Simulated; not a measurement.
# What spin–orbit coupling does to the bands of InTe

```
In Te
1.0
     0.00000    3.11983    3.11983
     3.11983    0.00000    3.11983
     3.11983    3.11983    0.00000
In Te
1 1
Direct
  0.00000 0.00000 0.00000
  0.50000 0.50000 0.50000
```

Atoms are numbered in the order listed.

The cell is the one relaxed in the Materials Project (mp-2597), not relaxed further here; entries there can be hypothetical.

Methods: DFT, PBE, all-electron LAPW, scalar-relativistic; DFT, PBE, all-electron LAPW, Dirac equation with spin-orbit coupling.

Settings: a Γ-centred 9×9×9 k mesh, Fermi–Dirac smearing of 0.08 eV, basis error target 0.25 meV/atom, no spin polarisation.

Levels between -8 and 1 eV, each run counted from its own valence-band top where it has a gap, else its Fermi level. Scalar levels are listed once for both spins; with the coupling every spinor state is counted. Levels near the edges of the range can cross them.

Q: At Γ (0.000, 0.000, 0.000) the scalar-relativistic levels are -2.43, -1.62 (×3). What are they with spin–orbit coupling?

A: -2.42 (×2), -2.23 (×2), -1.34 (×4).

Q: At X (0.500, 0.000, 0.500) the scalar-relativistic levels are -5.06, -4.03, -3.18 (×2). What are they with spin–orbit coupling?

A: -5.10 (×2), -4.03 (×2), -3.41 (×2), -2.96 (×2).

Q: At L (0.500, 0.500, 0.500) the scalar-relativistic levels are -6.82, -1.39 (×2). What are they with spin–orbit coupling?

A: -6.83 (×2), -1.71 (×2), -1.13 (×2).

Run times: of two timed runs behind this (inputs of 2 atoms), the shorter needed 13 s of wall time and the longer 1.8 min, on one thread (processor not recorded). Launch command: `dft run input.yaml --threads 1 --pin off --max-ram 2048MiB --backend cpu --events-out ev --progress --plain --runs-dir out`. The program was a development build.
